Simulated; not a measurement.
**Polymorphs of Si3N4**

The calculation used DFT PBE, scalar-relativistic, plane waves, PAW. All cells share a 420 eV cutoff and Γ-centred k meshes spaced at most about 0.3 Å⁻¹ (about 0.25 or finer for metals, 2π included). No spin polarisation.

Formation energies are uncorrected and refer to the elements' standard structures at the same level (N₂ as a molecule).

Temperature and zero-point effects are left out. Larger cells and other orderings weren't all tried, so the list isn't exhaustive. Kohn–Sham gaps at this level usually fall short of measured ones. A magnetic state wasn't ruled out in cells without spin, among them P-6m2.

Invented guesses and database cells were relaxed alike, and ends that match in structure were merged. ΔE counts from the first row. Coordination counts N atoms around Si (those within 1.25 times the shortest such distance or 1.15 times the sum of covalent radii; a slash parts the counts of unlike sites). The ends were matched against large subsets of the Crystallography Open Database and the Materials Project, so a missing match doesn't prove that a structure is unreported.

```
#                                               reached from  type and space group  atoms  Å³/atom  coordination  ΔE (meV/atom)  gap on mesh (eV)          in databases
1                                      a measured cell (COD)      P6_3/m (No. 176)     14     10.6          Si 4              0              4.27                   COD
2                                 a cell as deposited in COD       I-43d (No. 220)     14      9.8          Si 4             99              4.11                   COD
3                   a cell from COD that may be a prediction       Fd-3m (No. 227)     14      8.4        Si 4/6            144              3.34  COD, maybe predicted
4                                        3-, 4-connected net       P-43m (No. 215)      7     10.1          Si 4            243              2.73              no match
5         a relaxed cell, shaken at random and relaxed again          R3 (No. 146)      7     10.4          Si 4            384              3.80              no match
6  ordered vacancies on the cation sites of tungsten carbide       P-6m2 (No. 187)      7      9.2          Si 6           1548              0.00              no match
```

The lowest: Space group P6_3/m (No. 176), hexagonal, a = 7.664 Å, c = 2.927 Å. Around Si lie 4 N at 1.74–1.75 Å; N on a site of symmetry m has 3 Si at 1.75 Å; N on a site of symmetry -6 has 3 Si at 1.74 Å. Its energy over the elements is −1.061 eV/atom. It is a structure that the Crystallography Open Database (COD) lists.

```
CELL_PARAMETERS angstrom
7.66351 0.00000 0.00000
-3.83175 6.63679 0.00000
0.00000 0.00000 2.92654
ATOMIC_POSITIONS crystal
Si 0.76891 0.17501 0.25000
Si 0.59391 0.76891 0.75000
Si 0.82499 0.59391 0.25000
Si 0.23109 0.82499 0.75000
Si 0.40609 0.23109 0.25000
Si 0.17501 0.40609 0.75000
N 0.03083 0.32999 0.25000
N 0.70084 0.03083 0.75000
N 0.67001 0.70084 0.25000
N 0.96917 0.67001 0.75000
N 0.29916 0.96917 0.25000
N 0.32999 0.29916 0.75000
N 0.66667 0.33333 0.25000
N 0.33333 0.66667 0.75000
```

The second: Space group I-43d (No. 220), cubic, a = 6.490 Å. Around Si lie 4 N at 1.76 Å; N has 3 Si at 1.76 Å. Counting N atoms around Si, the first and the second both have Si 4. Shaken at random and relaxed again, row 6 falls into row 5, 1.16 eV/atom lower, so it is a saddle point or a shallow minimum. Cells without such a test can be saddle points. Some structure types and database cells were kept out of the candidates from the start, so a known form may be missing.

Among the listed structures, the β form with corner-sharing SiN4 tetrahedra is lowest. Its N atoms bind three Si in a nearly planar arrangement, which suits strong, partly ionic Si–N bonds and lets the nitrogen lone pair delocalise towards silicon. Fourfold silicon alone doesn't secure a low energy, however, as rows 4 and 5 lie above the spinel. Strained angles and more pyramidal nitrogen are probably to blame.

The spinel, well known as a high-pressure phase, trades some bond energy for much denser packing through its octahedral silicon, so compression should favour it. The I-43d structure gains too little density for its energy cost, which suggests that pressure would take β directly to spinel without a window for I-43d. Sixfold coordination isn't prohibitive in itself: the far higher energy of row 6 probably reflects its unfavourable prismatic geometry and the loss of a bonding–antibonding gap. Since the well-known α form is absent, the ranking can't settle the close competition between α and β.
